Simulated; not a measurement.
## MnAlPd2: what changed settings do

The reference input for the program (plane-wave DFT with PAW):

```yaml
crystal:
  lattice:
    - [2.935162, 0.0, 0.0]
    - [0.0, 2.935162, 0.0]
    - [0.0, 0.0, 6.900414]
  atoms:
    - { symbol: Mn, position: [0.0, 0.0, 0.5], spin: 4.0 }
    - { symbol: Al, position: [0.0, 0.0, 0.0] }
    - { symbol: Pd, position: [0.5, 0.5, 0.233911] }
    - { symbol: Pd, position: [0.5, 0.5, 0.766089] }
basis:
  ecutwfc: 420
kpoints:
  mp_grid: { grid: [6, 6, 2] }
hamiltonian:
  xc: pbe
scf:
  occupations: { method: gaussian, width: 0.1 }
  lower_state_search: "off"
output:
  forces: true
  stress: true
  eigenvalues: true
  populations: true
magnetization:
  spin_polarized: true
```

Command:

```bash
dft run input.yaml --threads 1 --pin off --max-ram 1331MiB --backend cpu --events-out ev --progress --plain --runs-dir out
```

The run converges in 13 SCF iterations on 20 irreducible k-points: pressure -0.11 GPa, largest force 0.038 eV/Å, no gap, cell moment 4.47 μB.

These settings were drawn at random to show what each does; none of the numbers is a converged property of the crystal. Each trial's input is given as a difference from the reference's; energies are extrapolated to zero smearing where there is one, and pressure is positive in compression. Charged cells sit in a uniform background, and their pressures hang on that convention.

Question: Trial 1:

```diff
 crystal:
   atoms:
-    - { symbol: Mn, position: [0.0, 0.0, 0.5], spin: 4.0 }
+    - { symbol: Mn, position: [0.0, 0.0, 0.5] }
 basis:
-  ecutwfc: 420
+  ecutwfc: "0.4 keV"
 scf:
-  lower_state_search: "off"
+  max_iter: 59
 output:
-  populations: true
 magnetization:
+  initial_magnetization: 6.0
```

What happens?

Answer: The program refuses the input:

```text
Error: YAML parse error: error: line 12 column 12: unknown unit factor `keV`
```

Next try, with these keys changed back:

```diff
 basis:
-  ecutwfc: "0.4 keV"
+  ecutwfc: 420
```

The run converges in 13 SCF iterations on 20 irreducible k-points: the reference's energy to 0.01 meV per atom, pressure -0.11 GPa, largest force 0.038 eV/Å, no gap, cell moment 4.47 μB. It warns that an atom started with the most moment that its open shells hold, not with the one typed.

Question: Trial 2:

```diff
 crystal:
   atoms:
-    - { symbol: Mn, position: [0.0, 0.0, 0.5], spin: 4.0 }
+    - { symbol: Mn, position: [0.0, 0.0, 0.5], spin: 4.4 }
-    - { symbol: Pd, position: [0.5, 0.5, 0.233911] }
-    - { symbol: Pd, position: [0.5, 0.5, 0.766089] }
+    - { symbol: Pd, position: [0.5, 0.5, 0.233911], spin: 0.19 }
+    - { symbol: Pd, position: [0.5, 0.5, 0.766089], spin: 0.19 }
 hamiltonian:
-  xc: pbe
+  xc: pw92
```

What happens?

Answer: The run converges in 15 SCF iterations on 20 irreducible k-points: pressure -11.12 GPa, largest force 0.017 eV/Å, no gap, cell moment 4.46 μB.

Question: Trial 3:

```diff
 crystal:
   atoms:
-    - { symbol: Mn, position: [0.0, 0.0, 0.5], spin: 4.0 }
+    - { symbol: Mn, position: [0.0, 0.0, 0.5], spin: 4.4 }
-    - { symbol: Pd, position: [0.5, 0.5, 0.233911] }
-    - { symbol: Pd, position: [0.5, 0.5, 0.766089] }
+    - { symbol: Pd, position: [0.5, 0.5, 0.233911], spin: 0.19 }
+    - { symbol: Pd, position: [0.5, 0.5, 0.766089], spin: 0.19 }
+total_charge: 12
 kpoints:
-  mp_grid: { grid: [6, 6, 2] }
+  mp_grid: { grid: [1, 3, 1], shift: [0.5, 0.5, 0] }
 scf:
-  occupations: { method: gaussian, width: 0.1 }
+  occupations: { method: gaussian, width: 0.016 }
+  convergence: { dr2_threshold: "1e-3 eV" }
+  max_iter: 52
```

What does the program give?

Answer: The run converges in 49 SCF iterations on 2 irreducible k-points: pressure 101 GPa (with the neutralising background of the charged cell), largest force 2.668 eV/Å, gap on the sampled k-points 0.10 eV (the reference is a metal, so it comes from the sampling or the changed settings), cell moment -4.00 μB. It warns that the SCF threshold is loose for the forces; that not every printed level is settled; that the SCF threshold is loose for the stress; that the mesh lowers the symmetry.

Question: Trial 4:

```diff
 crystal:
   atoms:
-    - { symbol: Mn, position: [0.0, 0.0, 0.5], spin: 4.0 }
+    - { symbol: Mn, position: [0.0, 0.0, 0.5], spin: 4.4 }
-    - { symbol: Pd, position: [0.5, 0.5, 0.233911] }
-    - { symbol: Pd, position: [0.5, 0.5, 0.766089] }
+    - { symbol: Pd, position: [0.5, 0.5, 0.233911], spin: 0.19 }
+    - { symbol: Pd, position: [0.5, 0.5, 0.766089], spin: 0.19 }
 kpoints:
-  mp_grid: { grid: [6, 6, 2] }
+  mp_grid: { grid: [4, 4, 2] }
```

What happens?

Answer: The run converges in 17 SCF iterations on 12 irreducible k-points: energy 48.9 meV per atom above the reference, pressure -0.28 GPa, largest force 0.124 eV/Å, no gap, cell moment 4.25 μB.

Question: Trial 5:

```diff
 crystal:
   atoms:
-    - { symbol: Mn, position: [0.0, 0.0, 0.5], spin: 4.0 }
+    - { symbol: Mn, position: [0.0, 0.0, 0.5], spin: 4.4 }
-    - { symbol: Pd, position: [0.5, 0.5, 0.233911] }
-    - { symbol: Pd, position: [0.5, 0.5, 0.766089] }
+    - { symbol: Pd, position: [0.5, 0.5, 0.233911], spin: 0.19 }
+    - { symbol: Pd, position: [0.5, 0.5, 0.766089], spin: 0.19 }
 basis:
-  ecutwfc: 420
+  ecutwfc: 40
+  xc_grid: 1
 kpoints:
-  mp_grid: { grid: [6, 6, 2] }
+  mp_grid: { grid: [2, 2, 1] }
 hamiltonian:
-  xc: pbe
+  xc: revpbe
 scf:
+  mixing: { ndim: 4, preconditioner: none }
+  max_iter: 100
+md:
+  timestep: 0.5
+  n_steps: 3
+  ensemble: nve
+  temperature: 600
+  initial_velocities: maxwell_boltzmann
+  seed: 72
```

What happens?

Answer: The program refuses the input:

```text
Error: inconsistent input (basis.ecutwfc, kpoints): the smallest per-k basis, n_pw = 28 plane waves (k-point 3, counted from 0 among those solved), caps n_bands there and cannot host the net starting  …
```

Question: Trial 6:

```diff
 crystal:
   atoms:
-    - { symbol: Mn, position: [0.0, 0.0, 0.5], spin: 4.0 }
+    - { symbol: Mn, position: [0.0, 0.0, 0.5] }
 basis:
-  ecutwfc: 420
+  ecutwfc: high
 kpoints:
-  mp_grid: { grid: [6, 6, 2] }
+  mp_grid: { grid: [1, 2, 3] }
 hamiltonian:
-  xc: pbe
+  xc: revpbe
 scf:
-  occupations: { method: gaussian, width: 0.1 }
-  lower_state_search: "off"
+  occupations: { method: fermi_dirac, width: 0.049 }
+  mixing: { beta: 0.08, ndim: 3 }
+  max_iter: 62
 output:
-  populations: true
-magnetization:
-  spin_polarized: true
```

What happens?

Answer: The program refuses the input:

```text
Error: YAML parse error: error: line 12 column 12: expected `<number> [<unit>]`, got `high`
```

Next try, with these keys changed back:

```diff
 basis:
-  ecutwfc: high
+  ecutwfc: 420
```

The run converges in 20 SCF iterations on 4 irreducible k-points: pressure -6.44 GPa, largest force 0.904 eV/Å, no gap. It warns that the mesh lowers the symmetry. Forces of revPBE on these PAW sets can be off by 10 %.

Question: Trial 7:

```diff
 crystal:
   atoms:
-    - { symbol: Mn, position: [0.0, 0.0, 0.5], spin: 4.0 }
+    - { symbol: Mn, position: [0.0, 0.0, 0.5] }
 basis:
+  precision: f64
 scf:
-  lower_state_search: "off"
 output:
-  populations: true
-magnetization:
-  spin_polarized: true
```

How does this run end?

Answer: The run converges in 7 SCF iterations on 20 irreducible k-points: energy 409 meV per atom above the reference, pressure -10.01 GPa, largest force 0.514 eV/Å, no gap.

Question: Trial 8:

```diff
 crystal:
   atoms:
-    - { symbol: Mn, position: [0.0, 0.0, 0.5], spin: 4.0 }
+    - { symbol: Mn, position: [0.0, 0.0, 0.5], spin: 3.0 }
-    - { symbol: Pd, position: [0.5, 0.5, 0.233911] }
-    - { symbol: Pd, position: [0.5, 0.5, 0.766089] }
+    - { symbol: Pd, position: [0.5, 0.5, 0.233911], spin: 3.0 }
+    - { symbol: Pd, position: [0.5, 0.5, 0.766089], spin: 3.0 }
 basis:
+  ecutrho_ratio: 1
 kpoints:
-  mp_grid: { grid: [6, 6, 2] }
+  mp_grid: { kspacing: 1.4 }
 hamiltonian:
-  xc: pbe
+  xc: lda
 scf:
-  occupations: { method: gaussian, width: 0.1 }
-  lower_state_search: "off"
+  occupations: { method: gaussian, width: "0.005 Ry" }
+  lower_state_search: standard
+  max_iter: 93
```

What happens?

Answer: The run converges in 18 SCF iterations on 3 irreducible k-points: pressure 3.99 GPa, largest force 0.021 eV/Å, no gap, cell moment 5.41 μB. It warns that the density cutoff lies under the recommended one.

Question: Trial 9:

```diff
 crystal:
   atoms:
-    - { symbol: Mn, position: [0.0, 0.0, 0.5], spin: 4.0 }
+    - { symbol: Mn, position: [0.0, 0.0, 0.5], spin: 4.4 }
-    - { symbol: Pd, position: [0.5, 0.5, 0.233911] }
-    - { symbol: Pd, position: [0.5, 0.5, 0.766089] }
+    - { symbol: Pd, position: [0.5, 0.5, 0.233911], spin: 0.19 }
+    - { symbol: Pd, position: [0.5, 0.5, 0.766089], spin: 0.19 }
 scf:
-  occupations: { method: gaussian, width: 0.1 }
+  occupations: { method: methfessel_paxton, width: "0.02 Ry" }
```

What happens?

Answer: The run converges in 16 SCF iterations on 20 irreducible k-points: energy 0.13 meV per atom below the reference, pressure -0.06 GPa, largest force 0.028 eV/Å, no gap, cell moment 4.50 μB. It warns that the state wasn't tested for a lower one.

Question: Trial 10:

```diff
 crystal:
   atoms:
-    - { symbol: Mn, position: [0.0, 0.0, 0.5], spin: 4.0 }
+    - { symbol: Mn, position: [0.0, 0.0, 0.5], spin: 4.4 }
-    - { symbol: Pd, position: [0.5, 0.5, 0.233911] }
-    - { symbol: Pd, position: [0.5, 0.5, 0.766089] }
+    - { symbol: Pd, position: [0.5, 0.5, 0.233911], spin: 0.19 }
+    - { symbol: Pd, position: [0.5, 0.5, 0.766089], spin: 0.19 }
 scf:
+  n_extra_bands: 5
```

How does this run end?

Answer: The run converges in 15 SCF iterations on 20 irreducible k-points: the reference's energy to 0.01 meV per atom, pressure -0.11 GPa, largest force 0.038 eV/Å, no gap, cell moment 4.47 μB. It warns that the bands leave little room for a larger moment.

Question: Trial 11:

```diff
 crystal:
   atoms:
-    - { symbol: Mn, position: [0.0, 0.0, 0.5], spin: 4.0 }
+    - { symbol: Mn, position: [0.0, 0.0, 0.5], spin: 4.4 }
-    - { symbol: Pd, position: [0.5, 0.5, 0.233911] }
-    - { symbol: Pd, position: [0.5, 0.5, 0.766089] }
+    - { symbol: Pd, position: [0.5, 0.5, 0.233911], spin: 0.19 }
+    - { symbol: Pd, position: [0.5, 0.5, 0.766089], spin: 0.19 }
 scf:
-  occupations: { method: gaussian, width: 0.1 }
+  occupations: { method: gaussian, width: "0.01 Ry" }
```

What does the program give?

Answer: The run converges in 14 SCF iterations on 20 irreducible k-points: energy 0.01 meV per atom below the reference, pressure -0.11 GPa, largest force 0.034 eV/Å, no gap, cell moment 4.47 μB.

Question: Trial 12:

```diff
 crystal:
   atoms:
-    - { symbol: Mn, position: [0.0, 0.0, 0.5], spin: 4.0 }
+    - { symbol: Mn, position: [0.0, 0.0, 0.5], spin: 4.4 }
-    - { symbol: Pd, position: [0.5, 0.5, 0.233911] }
-    - { symbol: Pd, position: [0.5, 0.5, 0.766089] }
+    - { symbol: Pd, position: [0.5, 0.5, 0.233911], spin: 0.19 }
+    - { symbol: Pd, position: [0.5, 0.5, 0.766089], spin: 0.19 }
 kpoints:
-  mp_grid: { grid: [6, 6, 2] }
+  mp_grid: { grid: [2, 2, 1] }
 hamiltonian:
-  xc: pbe
+  xc: revpbe
+  dispersion: rvv10
 scf:
+  mixing: { beta: 0.16, preconditioner: kerker, globalisation: backtrack }
+  initial_density: { chi_scale: 0, normalization: atom }
+  max_iter: 300
```

How does this run end?

Answer: The program refuses the input:

```text
Error: inconsistent input (hamiltonian.dispersion, hamiltonian.xc): `dispersion: rvv10` has no transferable b for PBE exchange — Sabatini et al. (2013) fitted b=6.3 to rPW86, and the PBE refits of Peng & Perdew (2017) are task-dependent (b=6.6 S22 / b=10.0 layered). Use `xc: {exchange: rpw86 …
```

Next try, with these keys changed back:

```diff
 hamiltonian:
-  dispersion: rvv10
```

The run converges in 19 SCF iterations on 3 irreducible k-points: pressure 12.48 GPa, largest force 0.129 eV/Å, no gap, cell moment 5.48 μB. It warns that the state wasn't tested for a lower one.